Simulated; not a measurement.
A point defect in SnO2

Computed with DFT PBE, scalar-relativistic, plane waves, PAW. Run with 420 eV cutoff, 3×3×3 k-mesh, Gaussian smearing of 0.01 eV, collinear spin in charge +1, +3 alone.

Host crystal, relaxed:

```
Sn O
1.0
     4.82719    0.00000    0.00000
     0.00000    4.82719    0.00000
     0.00000    0.00000    3.23815
Sn O
2 4
Cartesian
  2.4136 2.4136 1.6191
  0.0000 0.0000 0.0000
  0.9337 3.8935 1.6191
  3.8935 0.9337 1.6191
  1.4799 1.4799 0.0000
  3.3473 3.3473 0.0000
```

Supercell of 24 atoms, rows in host cell vectors: -1 -1 0; -1 1 0; 1 0 -2. Atoms relax at the host's cell from a start displaced at random by 0.06 Å near the defect, so other minima may exist. The cell is small, so energies carry finite-size errors of tenths of an eV. The host's Kohn–Sham gap is 0.68 eV. Atoms are taken from and returned to the elements' standard states. Charged cells are corrected for image charges with the computed static dielectric tensor (mean 13.0) and aligned with the host's potential at far atoms (alignment terms reach 2.83 eV; the program doubts the alignment in some charges, where it is up to 2.83 eV). No band-filling term is added, and the Fermi level counts from the host's valence band top.

Starting moments were lost in some runs.

The defect is an interstitial at (0.150, 0.350, 0.500) of the host cell.

| charge | E_f at the valence band top (eV) | over the neutral state (eV) | moment (μB) | largest move (Å) | atoms near the site |
| --- | --- | --- | --- | --- | --- |
| +3 | -0.44 | -6.80 | 0.00 | 1.02 | 2 O at 2.01 Å, 4 O at 2.13 Å, 2 Sn at 2.82 Å |
| +2 | 1.89 | -4.47 | 0.00 | 0.80 | 1 O at 2.03 Å, 1 O at 2.05 Å, 2 O at 2.10 Å, 2 O at 2.29 Å, 1 Sn at 2.75 Å, 1 Sn at 2.95 Å |
| +1 | 4.29 | -2.07 | 0.00 | 0.87 | 1 O at 2.02 Å, 1 O at 2.08 Å, 2 O at 2.10 Å, 2 O at 2.40 Å, 1 Sn at 2.71 Å |
| 0 | 6.36 | 0.00 | 0.00 | 0.89 | 1 O at 2.09 Å, 2 O at 2.20 Å, 1 Sn at 2.62 Å, 1 O at 2.62 Å, 1 Sn at 2.79 Å, 1 O at 2.89 Å, 1 O at 2.90 Å |

Among the charges computed the stable one is +3 at the valence band top and stays so across the gap. In charge +2, +1, 0 the extra carrier would gain by moving to a band edge of the host, so it isn't bound in the gap. In charge +3, +1 the cell has partly filled bands: a level of the defect may be part filled, the carrier may sit in the host's bands, or levels may cross between the k points, so transitions that involve it are doubtful. Other sites of the defect weren't tried.

**Question.** Which element is it? Judge by the nearest distance in charge 0 and covalent radii.
A. W
B. Nb
C. Ta
D. Sn
E. Hf

**Answer.** D. The nearest neighbour is O at 2.09 Å, and the summed covalent radii with O are 2.41 Å for Hf, 2.30 Å for Nb, 2.05 Å for Sn, 2.36 Å for Ta, 2.28 Å for W, so Sn fits best. Bonds can miss such sums by a tenth of an ångström or more.

Timing: 7 of the runs behind this (inputs of 2 to 25 atoms) needed 4.1 s to 23 min of wall time each (median 3.3 min), on 1 to 4 threads of Arm Neoverse V2 or Intel Xeon Platinum 8488C (Sapphire Rapids), where recorded. Among them: PBE single point (24 atoms), 4.1 s on 4 threads; PBE relaxation (4 runs, 25 atoms), 3.3 to 23 min each on 4 threads. Launch command of the longest: `dft run input.yaml --threads 4 --pin off --max-ram 10240MiB --backend cpu --events-out ev --progress --plain --runs-dir out`. Each time covers all that its run computed. Some machines were shared, so the times are rough. The program was a development build.
